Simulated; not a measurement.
# LaSb (rocksalt): zero-pressure volume and bulk modulus with PBE + D3(BJ)

What volume and stiffness does PBE + D3(BJ) give for LaSb (rocksalt)?

Program: an electronic-structure code. Level of theory: DFT PBE + D3(BJ), scalar-relativistic, plane waves, PAW. These are calculated values, not measurements.

**Experimental background.**

Shubnikov–de Haas oscillations in single crystals grown from tin flux give the extremal areas of the Fermi surface. For the field along [001], the two lowest frequencies are 210.4 and 430.8 T at 1.8 K [1]. A second study, at 2.5 K, finds 212 T for the electron pocket at X and 430 T for the smaller hole pocket at Γ, the latter from a fit to the angle dependence [2]. The two sets agree to within 1%. A similar fit gives the larger hole pocket a minimum of 890 T, for the field along [011] [2]. Spin–orbit coupling splits the Sb 5p states at Γ by several tenths of an eV, so a calculation must include it before its hole pockets are compared with these frequencies.

Soft-x-ray photoemission at 40 K, on a Bridgman crystal cleaved along (100), places the bottom of the La 5d conduction band at X 0.25–0.3 eV below the Fermi level, and the nearly flat top Sb 5p band there at about 0.5 eV [3]. The source concludes that these bands do not cross. In normal-emission spectra presumed to be of LaSb, a valence band disperses from about 0.5 eV near Γ to about 2.5 eV midway between Γ and X, and returns towards 2 eV near X [3]. Raman spectra at 5 K show a broad peak near 18 meV, assigned to phonons because CeSb shows it too [4]. Since first-order Raman scattering is forbidden in ideal rock salt, this peak is better compared with a phonon density of states than with a zone-centre mode.

Sources

[1] "Presence of Exotic Electronic Surface States in LaBi and LaSb" (2016, arXiv:1607.04178)
[2] "Separation of Electron and Hole Dynamics in the Semimetal LaSb" (2017, arXiv:1708.05416)
[3] "Three-dimensional band structure of LaSb and CeSb:Absence of band inversion" (2017, arXiv:1707.05100)
[4] "Multipole polaron in the devil's staircase of CeSb" (2021, arXiv:2105.11772)

The runs below aren't set against these values.

**1. The starting structure**

It takes space group Fm-3m (No. 225, cubic). The conventional cell has a = 6.490 Å, b = 6.490 Å, c = 6.490 Å, α = 90.00°, β = 90.00°, γ = 90.00°. La (site symmetry m-3m) is surrounded by 6 Sb at 3.24 Å. Around Sb (site symmetry m-3m) lie 6 La at 3.24 Å.

As a file:

```
La Sb
1.0
     0.00000    3.24500    3.24500
     3.24500    0.00000    3.24500
     3.24500    3.24500    0.00000
La Sb
1 1
Direct
  0.50000 0.50000 0.50000
  0.00000 0.00000 0.00000
```

An earlier run on this cell at PBE gave 1.60 GPa at 34.170 Å³/atom (6×6×6 mesh), metallic.

**2. At the given cell**

input.yaml

```yaml
crystal:
  lattice:
    - [0.0, 3.2449990147, 3.2449990147]
    - [3.2449990147, 0.0, 3.2449990147]
    - [3.2449990147, 3.2449990147, 0.0]
  atoms:
    - { symbol: La, position: [0.5, 0.5, 0.5] }
    - { symbol: Sb, position: [0.0, 0.0, 0.0] }
basis:
  ecutwfc: 420
  ecutrho_ratio: 4
kpoints:
  mp_grid: { grid: [6, 6, 6] }
hamiltonian:
  xc: pbe
  dispersion: d3bj
scf:
  occupations: { method: gaussian, width: 0.05 }
output:
  forces: true
  stress: true
  eigenvalues: true
```

Command:

```console
dft run input.yaml --threads 4 --pin off --max-ram 6144MiB --backend cpu --events-out ev --progress --plain --runs-dir out
```

Output (excerpt; [...] marks lines left out):

```text
Warning: RAYON_NUM_THREADS=4 ignored (pool sized by the plan → 4); use --threads N
[...]
Pseudopotentials: kind: paw
Pseudopotential: La, paw, valence charge 11, recommended cutoff 420 eV (normal), La.paw
Pseudopotential: Sb, paw, valence charge 15, recommended cutoff 420 eV (normal), Sb.paw
Functional definition: PBE
[...]
Crystal: 2 atoms, lattice volume = 68.340 Å³
Basis set: ecut = 420 eV, 1363 PW (Γ), exchange–correlation on 64×64×64 points (8 copies of the dense FFT grid, shifted against one another)
Bands: 17, of which v1, the nominal top of the filled ones, is band 13 counted from 1 (12 counted from 0)
Symmetry: 48 space group operations
Space group: Fm-3m (ITA 225), of the structure as read, at distance tolerance 4.1e-5 Å
k-points: 16 of 216
[...]
SCF iter   1: F=—  HF=-12737.985494 eV  |F-HF|=—  |Δ(HF+E_count)|=         —  Δρ=1.44e-3  dr2=3.25e-3  ethr=1.77e-3  ⟨swp⟩=5.4  Hψ=1230  notcnv=0
[...]
SCF iter   7: F=-12737.983946 eV  HF=-12737.983946 eV  |F-HF|=8.70e-8  |Δ(HF+E_count)|=   1.03e-7  Δρ=9.72e-6  dr2=8.79e-8  ethr=3.85e-10  ⟨swp⟩=5.9  Hψ=1164  notcnv=0
[...]
SCF converged after 7 iterations
Free energy (F): -12737.983946 eV
[...]
E sigma→0 (E₀):  -12737.983932 eV
Entropy (-TS):   -0.000027 eV (-0.014 meV/atom)
Fermi energy:    9.569774 eV
[...]
--- Forces (eV/Å), atoms counted from 1 ---
  atom   1  La     0.00000000    -0.00000000     0.00000000
  atom   2  Sb    -0.00000000     0.00000000     0.00000000
[...]
--- Stress (GPa, compression-positive) ---
       -0.514350      -0.000000       0.000000
        0.000000      -0.514350      -0.000000
        0.000000      -0.000000      -0.514350
  P = ⅓ Tr σ = -0.5143 GPa (-5.143 kbar)
--- Band table (eV; the first three rows and the last of 16) ---
  k-point 0: bands = ["-22.8648", "-17.9895", "-17.9895", "-17.9616", "-17.9616", "-17.9616", "-6.4839", "-6.4839", "-6.4839", "0.7136", "9.8541", "9.8541", "9.8541", "10.9376", "10.9376", "10.9376", "11.5768"]
[...]
```

Run time: 0.59 s. Hardware: 4 threads of Intel Xeon Platinum 8488C (Sapphire Rapids), shared host; peak memory 0.43 GiB.

In short: volume 34.170 Å³/atom, pressure -0.51 GPa, a metal on this mesh.

**3. Stepping to 34.033 Å³/atom**

Changes to input.yaml since step 2:

```diff
@@ -2,5 +2,5 @@
   lattice:
-    - [0.0, 3.2449990147, 3.2449990147]
-    - [3.2449990147, 0.0, 3.2449990147]
-    - [3.2449990147, 3.2449990147, 0.0]
+    - [0.0, 3.2406665676, 3.2406665676]
+    - [3.2406665676, 0.0, 3.2406665676]
+    - [3.2406665676, 3.2406665676, 0.0]
   atoms:
```

Command:

```console
dft run input.yaml --threads 4 --pin off --max-ram 6144MiB --backend cpu --events-out ev --progress --plain --runs-dir out
```

Output (excerpt; [...] marks lines left out):

```text
Warning: RAYON_NUM_THREADS=4 ignored (pool sized by the plan → 4); use --threads N
[...]
Pseudopotentials: kind: paw
Pseudopotential: La, paw, valence charge 11, recommended cutoff 420 eV (normal), La.paw
Pseudopotential: Sb, paw, valence charge 15, recommended cutoff 420 eV (normal), Sb.paw
Functional definition: PBE
[...]
Crystal: 2 atoms, lattice volume = 68.066 Å³
Basis set: ecut = 420 eV, 1363 PW (Γ), exchange–correlation on 64×64×64 points (8 copies of the dense FFT grid, shifted against one another)
Bands: 17, of which v1, the nominal top of the filled ones, is band 13 counted from 1 (12 counted from 0)
Symmetry: 48 space group operations
Space group: Fm-3m (ITA 225), of the structure as read, at distance tolerance 4.1e-5 Å
k-points: 16 of 216
[...]
SCF iter   1: F=—  HF=-12737.986282 eV  |F-HF|=—  |Δ(HF+E_count)|=         —  Δρ=1.44e-3  dr2=3.28e-3  ethr=1.77e-3  ⟨swp⟩=5.6  Hψ=1231  notcnv=0
[...]
SCF iter   7: F=-12737.984642 eV  HF=-12737.984642 eV  |F-HF|=6.77e-8  |Δ(HF+E_count)|=   8.33e-8  Δρ=8.58e-6  dr2=7.04e-8  ethr=3.85e-10  ⟨swp⟩=5.8  Hψ=1121  notcnv=0
[...]
SCF converged after 7 iterations
Free energy (F): -12737.984642 eV
[...]
E sigma→0 (E₀):  -12737.984623 eV
Entropy (-TS):   -0.000037 eV (-0.019 meV/atom)
Fermi energy:    9.616592 eV
[...]
--- Forces (eV/Å), atoms counted from 1 ---
  atom   1  La     0.00000000    -0.00000000     0.00000000
  atom   2  Sb    -0.00000000     0.00000000    -0.00000000
[...]
--- Stress (GPa, compression-positive) ---
       -0.292474       0.000000       0.000000
        0.000000      -0.292474      -0.000000
        0.000000      -0.000000      -0.292474
  P = ⅓ Tr σ = -0.2925 GPa (-2.925 kbar)
--- Band table (eV; the first three rows and the last of 16) ---
  k-point 0: bands = ["-22.8015", "-17.9413", "-17.9413", "-17.9131", "-17.9131", "-17.9131", "-6.4218", "-6.4218", "-6.4218", "0.7532", "9.9068", "9.9068", "9.9068", "10.9870", "10.9870", "10.9870", "11.6378"]
[...]
```

Wall time 0.59 s (4 threads of Intel Xeon Platinum 8488C (Sapphire Rapids), shared host); peak memory 0.42 GiB.

In short: volume 34.033 Å³/atom, pressure -0.29 GPa, a metal on this mesh.

**4. Stepping to 33.858 Å³/atom**

Changes to input.yaml since step 3:

```diff
@@ -2,5 +2,5 @@
   lattice:
-    - [0.0, 3.2406665676, 3.2406665676]
-    - [3.2406665676, 0.0, 3.2406665676]
-    - [3.2406665676, 3.2406665676, 0.0]
+    - [0.0, 3.2350809923, 3.2350809923]
+    - [3.2350809923, 0.0, 3.2350809923]
+    - [3.2350809923, 3.2350809923, 0.0]
   atoms:
```

Command:

```console
dft run input.yaml --threads 4 --pin off --max-ram 6144MiB --backend cpu --events-out ev --progress --plain --runs-dir out
```

Output (excerpt; [...] marks lines left out):

```text
Warning: RAYON_NUM_THREADS=4 ignored (pool sized by the plan → 4); use --threads N
[...]
Pseudopotentials: kind: paw
Pseudopotential: La, paw, valence charge 11, recommended cutoff 420 eV (normal), La.paw
Pseudopotential: Sb, paw, valence charge 15, recommended cutoff 420 eV (normal), Sb.paw
Functional definition: PBE
[...]
Crystal: 2 atoms, lattice volume = 67.715 Å³
Basis set: ecut = 420 eV, 1363 PW (Γ), exchange–correlation on 64×64×64 points (8 copies of the dense FFT grid, shifted against one another)
Bands: 17, of which v1, the nominal top of the filled ones, is band 13 counted from 1 (12 counted from 0)
Symmetry: 48 space group operations
Space group: Fm-3m (ITA 225), of the structure as read, at distance tolerance 4.1e-5 Å
k-points: 16 of 216
[...]
SCF iter   1: F=—  HF=-12737.986587 eV  |F-HF|=—  |Δ(HF+E_count)|=         —  Δρ=1.47e-3  dr2=3.41e-3  ethr=1.77e-3  ⟨swp⟩=5.6  Hψ=1227  notcnv=0
[...]
SCF iter   7: F=-12737.984964 eV  HF=-12737.984964 eV  |F-HF|=8.57e-8  |Δ(HF+E_count)|=   7.59e-8  Δρ=9.56e-6  dr2=8.82e-8  ethr=3.85e-10  ⟨swp⟩=5.5  Hψ=1080  notcnv=0
[...]
SCF converged after 7 iterations
Free energy (F): -12737.984964 eV
[...]
E sigma→0 (E₀):  -12737.984937 eV
Entropy (-TS):   -0.000056 eV (-0.028 meV/atom)
Fermi energy:    9.677291 eV
[...]
--- Forces (eV/Å), atoms counted from 1 ---
  atom   1  La     0.00000000    -0.00000000    -0.00000000
  atom   2  Sb    -0.00000000    -0.00000000    -0.00000000
[...]
--- Stress (GPa, compression-positive) ---
       -0.000261       0.000000      -0.000000
       -0.000000      -0.000261      -0.000000
       -0.000000       0.000000      -0.000261
  P = ⅓ Tr σ = -0.0003 GPa (-0.003 kbar)
--- Band table (eV; the first three rows and the last of 16) ---
  k-point 0: bands = ["-22.7195", "-17.8791", "-17.8791", "-17.8504", "-17.8504", "-17.8504", "-6.3413", "-6.3413", "-6.3413", "0.8046", "9.9750", "9.9750", "9.9750", "11.0510", "11.0510", "11.0510", "11.7167"]
[...]
```

Wall time 0.58 s (4 threads of Intel Xeon Platinum 8488C (Sapphire Rapids), shared host); peak memory 0.43 GiB.

Result: volume 33.858 Å³/atom, pressure 0.00 GPa, a metal on this mesh.

**5. Volume × 0.98 of the new zero**

Changes to input.yaml since step 4:

```diff
@@ -2,5 +2,5 @@
   lattice:
-    - [0.0, 3.2350809923, 3.2350809923]
-    - [3.2350809923, 0.0, 3.2350809923]
-    - [3.2350809923, 3.2350809923, 0.0]
+    - [0.0, 3.2133683851, 3.2133683851]
+    - [3.2133683851, 0.0, 3.2133683851]
+    - [3.2133683851, 3.2133683851, 0.0]
   atoms:
```

Command:

```console
dft run input.yaml --threads 4 --pin off --max-ram 6144MiB --backend cpu --events-out ev --progress --plain --runs-dir out
```

Output (excerpt; [...] marks lines left out):

```text
Warning: RAYON_NUM_THREADS=4 ignored (pool sized by the plan → 4); use --threads N
[...]
Pseudopotentials: kind: paw
Pseudopotential: La, paw, valence charge 11, recommended cutoff 420 eV (normal), La.paw
Pseudopotential: Sb, paw, valence charge 15, recommended cutoff 420 eV (normal), Sb.paw
Functional definition: PBE
[...]
Crystal: 2 atoms, lattice volume = 66.361 Å³
Basis set: ecut = 420 eV, 1291 PW (Γ), exchange–correlation on 64×64×64 points (8 copies of the dense FFT grid, shifted against one another)
Bands: 17, of which v1, the nominal top of the filled ones, is band 13 counted from 1 (12 counted from 0)
Symmetry: 48 space group operations
Space group: Fm-3m (ITA 225), of the structure as read, at distance tolerance 4.0e-5 Å
k-points: 16 of 216
[...]
SCF iter   1: F=—  HF=-12737.981559 eV  |F-HF|=—  |Δ(HF+E_count)|=         —  Δρ=1.51e-3  dr2=3.48e-3  ethr=1.77e-3  ⟨swp⟩=5.4  Hψ=1225  notcnv=0
[...]
SCF iter   7: F=-12737.979985 eV  HF=-12737.979985 eV  |F-HF|=5.05e-8  |Δ(HF+E_count)|=   1.76e-7  Δρ=7.10e-6  dr2=5.28e-8  ethr=3.85e-10  ⟨swp⟩=6.5  Hψ=1297  notcnv=0
[...]
SCF converged after 7 iterations
Free energy (F): -12737.979985 eV
[...]
E sigma→0 (E₀):  -12737.979875 eV
Entropy (-TS):   -0.000221 eV (-0.110 meV/atom)
Fermi energy:    9.916975 eV
[...]
--- Forces (eV/Å), atoms counted from 1 ---
  atom   1  La     0.00000000    -0.00000000    -0.00000000
  atom   2  Sb    -0.00000000     0.00000000    -0.00000000
[...]
--- Stress (GPa, compression-positive) ---
        1.198647      -0.000000       0.000000
        0.000000       1.198647       0.000000
       -0.000000      -0.000000       1.198647
  P = ⅓ Tr σ = 1.1986 GPa (11.986 kbar)
--- Band table (eV; the first three rows and the last of 16) ---
  k-point 0: bands = ["-22.3966", "-17.6341", "-17.6341", "-17.6037", "-17.6037", "-17.6037", "-6.0245", "-6.0245", "-6.0245", "1.0076", "10.2445", "10.2445", "10.2445", "11.3031", "11.3031", "11.3031", "12.0273"]
[...]
```

Run time: 0.54 s. Hardware: 4 threads of Intel Xeon Platinum 8488C (Sapphire Rapids), shared host; peak memory 0.42 GiB.

This gives: volume 33.180 Å³/atom, pressure 1.20 GPa, no gap.

**6. Volume × 1.02 of the new zero**

Changes to input.yaml since step 5:

```diff
@@ -2,5 +2,5 @@
   lattice:
-    - [0.0, 3.2133683851, 3.2133683851]
-    - [3.2133683851, 0.0, 3.2133683851]
-    - [3.2133683851, 3.2133683851, 0.0]
+    - [0.0, 3.2565059941, 3.2565059941]
+    - [3.2565059941, 0.0, 3.2565059941]
+    - [3.2565059941, 3.2565059941, 0.0]
   atoms:
```

Command:

```console
dft run input.yaml --threads 4 --pin off --max-ram 6144MiB --backend cpu --events-out ev --progress --plain --runs-dir out
```

Output (excerpt; [...] marks lines left out):

```text
Warning: RAYON_NUM_THREADS=4 ignored (pool sized by the plan → 4); use --threads N
[...]
Pseudopotentials: kind: paw
Pseudopotential: La, paw, valence charge 11, recommended cutoff 420 eV (normal), La.paw
Pseudopotential: Sb, paw, valence charge 15, recommended cutoff 420 eV (normal), Sb.paw
Functional definition: PBE
[...]
Crystal: 2 atoms, lattice volume = 69.069 Å³
Basis set: ecut = 420 eV, 1363 PW (Γ), exchange–correlation on 64×64×64 points (8 copies of the dense FFT grid, shifted against one another)
Bands: 17, of which v1, the nominal top of the filled ones, is band 13 counted from 1 (12 counted from 0)
Symmetry: 48 space group operations
Space group: Fm-3m (ITA 225), of the structure as read, at distance tolerance 4.1e-5 Å
k-points: 16 of 216
[...]
SCF iter   1: F=—  HF=-12737.981843 eV  |F-HF|=—  |Δ(HF+E_count)|=         —  Δρ=1.41e-3  dr2=3.15e-3  ethr=1.77e-3  ⟨swp⟩=5.4  Hψ=1230  notcnv=0
[...]
SCF iter   8: F=-12737.980300 eV  HF=-12737.980300 eV  |F-HF|=5.53e-10  |Δ(HF+E_count)|=   4.99e-8  Δρ=8.26e-7  dr2=6.77e-10  ethr=3.85e-10  ⟨swp⟩=5.1  Hψ=1041  notcnv=0
[...]
SCF converged after 8 iterations
Free energy (F): -12737.980300 eV
[...]
E sigma→0 (E₀):  -12737.980294 eV
Entropy (-TS):   -0.000011 eV (-0.006 meV/atom)
Fermi energy:    9.446588 eV
[...]
--- Forces (eV/Å), atoms counted from 1 ---
  atom   1  La     0.00000000    -0.00000000     0.00000000
  atom   2  Sb    -0.00000000    -0.00000000    -0.00000000
[...]
--- Stress (GPa, compression-positive) ---
       -1.085777      -0.000000      -0.000000
       -0.000000      -1.085777       0.000000
       -0.000000      -0.000000      -1.085777
  P = ⅓ Tr σ = -1.0858 GPa (-10.858 kbar)
--- Band table (eV; the first three rows and the last of 16) ---
  k-point 0: bands = ["-23.0318", "-18.1158", "-18.1158", "-18.0887", "-18.0887", "-18.0887", "-6.6477", "-6.6477", "-6.6477", "0.6097", "9.7156", "9.7156", "9.7156", "10.8075", "10.8075", "10.8075", "11.4158"]
[...]
```

Wall time 0.65 s (4 threads of Intel Xeon Platinum 8488C (Sapphire Rapids), shared host); peak memory 0.42 GiB.

This gives: volume 34.535 Å³/atom, pressure -1.09 GPa, no gap.

**7. Volume × 0.96 of the new zero**

Changes to input.yaml since step 6:

```diff
@@ -2,5 +2,5 @@
   lattice:
-    - [0.0, 3.2565059941, 3.2565059941]
-    - [3.2565059941, 0.0, 3.2565059941]
-    - [3.2565059941, 3.2565059941, 0.0]
+    - [0.0, 3.1913583219, 3.1913583219]
+    - [3.1913583219, 0.0, 3.1913583219]
+    - [3.1913583219, 3.1913583219, 0.0]
   atoms:
```

Command:

```console
dft run input.yaml --threads 4 --pin off --max-ram 6144MiB --backend cpu --events-out ev --progress --plain --runs-dir out
```

Output (excerpt; [...] marks lines left out):

```text
Warning: RAYON_NUM_THREADS=4 ignored (pool sized by the plan → 4); use --threads N
[...]
Pseudopotentials: kind: paw
Pseudopotential: La, paw, valence charge 11, recommended cutoff 420 eV (normal), La.paw
Pseudopotential: Sb, paw, valence charge 15, recommended cutoff 420 eV (normal), Sb.paw
Functional definition: PBE
[...]
Crystal: 2 atoms, lattice volume = 65.006 Å³
Basis set: ecut = 420 eV, 1243 PW (Γ), exchange–correlation on 64×64×64 points (8 copies of the dense FFT grid, shifted against one another)
Bands: 17, of which v1, the nominal top of the filled ones, is band 13 counted from 1 (12 counted from 0)
Symmetry: 48 space group operations
Space group: Fm-3m (ITA 225), of the structure as read, at distance tolerance 4.0e-5 Å
k-points: 16 of 216
[...]
SCF iter   1: F=—  HF=-12737.966366 eV  |F-HF|=—  |Δ(HF+E_count)|=         —  Δρ=1.54e-3  dr2=3.52e-3  ethr=1.77e-3  ⟨swp⟩=5.6  Hψ=1257  notcnv=0
[...]
SCF iter   6: F=-12737.964375 eV  HF=-12737.964375 eV  |F-HF|=7.91e-10  |Δ(HF+E_count)|=   5.05e-8  Δρ=3.85e-6  dr2=9.56e-9  ethr=3.85e-10  ⟨swp⟩=6.6  Hψ=1346  notcnv=0
[...]
SCF converged after 6 iterations
Free energy (F): -12737.964375 eV
[...]
E sigma→0 (E₀):  -12737.964040 eV
Entropy (-TS):   -0.000668 eV (-0.334 meV/atom)
Fermi energy:    10.166254 eV
[...]
--- Forces (eV/Å), atoms counted from 1 ---
  atom   1  La     0.00000000     0.00000000    -0.00000000
  atom   2  Sb    -0.00000000     0.00000000    -0.00000000
[...]
--- Stress (GPa, compression-positive) ---
        2.513855       0.000000       0.000000
       -0.000000       2.513855       0.000000
        0.000000      -0.000000       2.513855
  P = ⅓ Tr σ = 2.5139 GPa (25.139 kbar)
--- Band table (eV; the first three rows and the last of 16) ---
  k-point 0: bands = ["-22.0627", "-17.3821", "-17.3821", "-17.3500", "-17.3500", "-17.3500", "-5.6967", "-5.6967", "-5.6967", "1.2187", "10.5242", "10.5242", "10.5242", "11.5645", "11.5645", "11.5645", "12.3313"]
[...]
```

Run time: 0.58 s. Hardware: 4 threads of Intel Xeon Platinum 8488C (Sapphire Rapids), shared host; peak memory 0.41 GiB.

Read off: volume 32.503 Å³/atom, pressure 2.51 GPa, a metal on this mesh.

**8. Volume × 1.04 of the new zero**

Changes to input.yaml since step 7:

```diff
@@ -2,5 +2,5 @@
   lattice:
-    - [0.0, 3.1913583219, 3.1913583219]
-    - [3.1913583219, 0.0, 3.1913583219]
-    - [3.1913583219, 3.1913583219, 0.0]
+    - [0.0, 3.2776527295, 3.2776527295]
+    - [3.2776527295, 0.0, 3.2776527295]
+    - [3.2776527295, 3.2776527295, 0.0]
   atoms:
```

Command:

```console
dft run input.yaml --threads 4 --pin off --max-ram 6144MiB --backend cpu --events-out ev --progress --plain --runs-dir out
```

Output (excerpt; [...] marks lines left out):

```text
Warning: RAYON_NUM_THREADS=4 ignored (pool sized by the plan → 4); use --threads N
[...]
Pseudopotentials: kind: paw
Pseudopotential: La, paw, valence charge 11, recommended cutoff 420 eV (normal), La.paw
Pseudopotential: Sb, paw, valence charge 15, recommended cutoff 420 eV (normal), Sb.paw
Functional definition: PBE
[...]
Crystal: 2 atoms, lattice volume = 70.424 Å³
Basis set: ecut = 420 eV, 1363 PW (Γ), exchange–correlation on 64×64×64 points (8 copies of the dense FFT grid, shifted against one another)
Bands: 17, of which v1, the nominal top of the filled ones, is band 13 counted from 1 (12 counted from 0)
Symmetry: 48 space group operations
Space group: Fm-3m (ITA 225), of the structure as read, at distance tolerance 4.1e-5 Å
k-points: 16 of 216
[...]
SCF iter   1: F=—  HF=-12737.968161 eV  |F-HF|=—  |Δ(HF+E_count)|=         —  Δρ=1.38e-3  dr2=3.03e-3  ethr=1.77e-3  ⟨swp⟩=5.4  Hψ=1230  notcnv=0
[...]
SCF iter   8: F=-12737.966906 eV  HF=-12737.966906 eV  |F-HF|=4.09e-10  |Δ(HF+E_count)|=   1.64e-7  Δρ=1.00e-6  dr2=6.75e-10  ethr=3.85e-10  ⟨swp⟩=3.9  Hψ=1283  notcnv=0
[...]
SCF converged after 8 iterations
Free energy (F): -12737.966906 eV
[...]
E sigma→0 (E₀):  -12737.966905 eV
Entropy (-TS):   -0.000002 eV (-0.001 meV/atom)
Fermi energy:    9.226415 eV
[...]
--- Forces (eV/Å), atoms counted from 1 ---
  atom   1  La     0.00000000    -0.00000000    -0.00000000
  atom   2  Sb    -0.00000000     0.00000000     0.00000000
[...]
--- Stress (GPa, compression-positive) ---
       -2.065557      -0.000000       0.000000
       -0.000000      -2.065557       0.000000
       -0.000000      -0.000000      -2.065557
  P = ⅓ Tr σ = -2.0656 GPa (-20.656 kbar)
--- Band table (eV; the first three rows and the last of 16) ---
  k-point 0: bands = ["-23.3338", "-18.3454", "-18.3454", "-18.3197", "-18.3197", "-18.3197", "-6.9439", "-6.9439", "-6.9439", "0.4222", "9.4657", "9.4657", "9.4657", "10.5724", "10.5724", "10.5724", "11.1245"]
[...]
```

Wall time 0.62 s (4 threads of Intel Xeon Platinum 8488C (Sapphire Rapids), shared host); peak memory 0.4 GiB.

Read off: volume 35.212 Å³/atom, pressure -2.07 GPa, a metal on this mesh.

**9. Energy and pressure against volume**

Energies have the smearing extrapolated to zero and count from the lowest point.

| volume (Å³/atom) | energy (meV/atom) | pressure (GPa) |
| --- | --- | --- |
| 32.503 | 10.45 | 2.51 |
| 33.180 | 2.53 | 1.20 |
| 33.858 | 0.00 | 0.00 |
| 34.535 | 2.32 | -1.09 |
| 35.212 | 9.02 | -2.07 |

volume (Å³/atom), energy (meV/atom) and a bar:
```
    32.50       10.4 ##############################
    33.18        2.5 #######
    33.86        0.0 
    34.53        2.3 #######
    35.21        9.0 ##########################
```

**10. Outcome**

| quantity | value |
| --- | --- |
| V0 | 33.860 Å³/atom |
| B0 | 57 GPa |
| gap on the mesh | none (metal) |
| dispersion energy | -435 meV/atom |
| time in all | 4.2 s |

PBE + D3(BJ) puts the minimum at 33.86 Å³/atom, -0.9 % from the cell given, which stood at 1.6 GPa under PBE, with a bulk modulus of 57 GPa. Spin–orbit coupling is left out, though the cell holds La; it can open a gap where p bands cross.
